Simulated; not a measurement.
Crystal: GeSe2.

```
Se Ge
1.0
    -2.96832    2.96832    4.78565
     2.96832   -2.96832    4.78565
     2.96832    2.96832   -4.78565
Se Ge
4 2
Direct
  0.11296 0.12500 0.48796
  0.87500 0.36296 0.98796
  0.37500 0.88704 0.01204
  0.63704 0.62500 0.51204
  0.00000 0.00000 0.00000
  0.75000 0.25000 0.50000
```

The cell comes from a database or a generator and needn't be the stable form of this composition.

```yaml
Program: an electronic-structure code
Task: single point
Functional: PBE
Potentials_or_basis: all-electron LAPW, scalar-relativistic
Cutoff: 335 eV (chosen from the basis error)
Basis_error_allowed: 0.001 eV/atom
k_mesh: 6 × 6 × 6
Occupations: fermi-dirac, width 0.05 eV
Spin: no spin polarisation
```

On this cell: pressure 2.1 GPa; largest force 0.291 eV/Å; band gap on the k mesh 1.67 eV, indirect (least direct gap 1.82 eV).

The same run follows on a disturbed copy (atoms moved at random, drawn with an rms of 0.05 Å):

```xyz
6
Lattice="-2.9683 2.9683 4.7857 2.9683 -2.9683 4.7857 2.9683 2.9683 -4.7857" Properties=species:S:1:pos:R:3 pbc="T T T"
Se    1.5012    1.4159   -1.2486
Se    1.3916    4.4061    1.2234
Se    1.5477   -1.4378    5.9779
Se    1.4794    1.6029    3.5223
Ge    0.0380    0.0085   -0.0048
Ge   -0.0352    2.9641    2.3780
```

What changes?

The energy moves by +14.3 meV/atom; pressure 2.7 GPa; largest force 0.798 eV/Å; band gap on the k mesh 1.51 eV, indirect (least direct gap 1.83 eV).

Forces on the atoms (eV/Å):
```
Se  -0.326  0.538  0.364
Se   0.474  0.457 -0.395
Se  -0.317 -0.589 -0.434
Se   0.371 -0.495  0.379
Ge  -0.339  0.060  0.035
Ge   0.136  0.029  0.051
```

Stress tensor (GPa, compression positive):
```
 2.91  0.34 -0.17
 0.34  3.12 -0.07
-0.17 -0.07  2.11
```

A k mesh can miss the band edges.

Run times: of two timed runs behind this (PBE single point; inputs of 6 atoms), the shorter took 98 s of wall time and the longer 6.6 min, on 4 threads of Arm Neoverse V1. Launch command: `dft run input.yaml --threads 4 --pin off --max-ram 12288MiB --backend cpu --events-out ev --progress --plain --runs-dir out`. The hosts were shared, and the program was a development build.
